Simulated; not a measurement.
Crystal: TiPbO3.

```
Pb Ti O
1.0
     3.96905    0.00000    0.00000
     0.00000    3.96905    0.00000
     0.00000    0.00000    3.96905
Pb Ti O
1 1 3
Direct
  0.00000 0.00000 0.00000
  0.50000 0.50000 0.50000
  0.00000 0.50000 0.50000
  0.50000 0.50000 0.00000
  0.50000 0.00000 0.50000
```

Measurements of this composition are mostly on another form, of space group No. 99.

- Program: an electronic-structure code
- Task: single point
- Functional: PBE
- Potentials or basis: all-electron LAPW, scalar-relativistic
- Cutoff: 394 eV (chosen from the basis error)
- Basis error allowed: 0.001 eV/atom
- k mesh: 7 × 7 × 7
- Occupations: fermi-dirac, width 0.05 eV
- Spin: no spin polarisation

On this cell: pressure -0.3 GPa; largest force zero by symmetry; band gap on the k mesh 1.84 eV, indirect (least direct gap 1.84 eV).

The same run follows on a disturbed copy (atoms moved at random, drawn with an rms of 0.05 Å):

```xyz
5
Lattice="3.9690 0.0000 0.0000 0.0000 3.9690 0.0000 0.0000 0.0000 3.9690" Properties=species:S:1:pos:R:3 pbc="T T T"
Pb    0.0297   -0.0261   -0.0189
Ti    2.0002    1.9998    2.0428
O    -0.0168    2.0081    2.0002
O     1.9948    1.9656   -0.0405
O     2.0020   -0.0070    2.0060
```

Q: What does the disturbed cell give?

A: The energy moves by +3.5 meV/atom; pressure 0.6 GPa; largest force 0.420 eV/Å; band gap on the k mesh 1.88 eV, indirect (least direct gap 1.89 eV).

Forces on the atoms (eV/Å):
```
Pb  -0.034  0.053  0.088
Ti   0.110 -0.046 -0.025
O    0.244 -0.079 -0.217
O   -0.148  0.051  0.389
O   -0.172  0.021 -0.234
```

Stress tensor (GPa, compression positive):
```
 0.32 -0.05 -0.10
-0.05  0.28  0.06
-0.10  0.06  1.20
```

Caveats: spin-orbit coupling is left out, which as a rule narrows the gap of such compounds by several tenths of an eV; an odd mesh through Γ misses points on the zone boundary, where band edges often lie.

The runs don't all hold the same shells in valence.

Of two timed runs behind this (PBE single point; inputs of 5 atoms), the shorter took 39 s of wall time and the longer 5.1 min, on 4 threads of Intel Xeon at 2.5 GHz (Skylake/Cascade Lake). Launch command: `dft run input.yaml --threads 4 --pin off --max-ram 12288MiB --backend cpu --events-out ev --progress --plain --runs-dir out`. The hosts were shared, and the program was a development build.
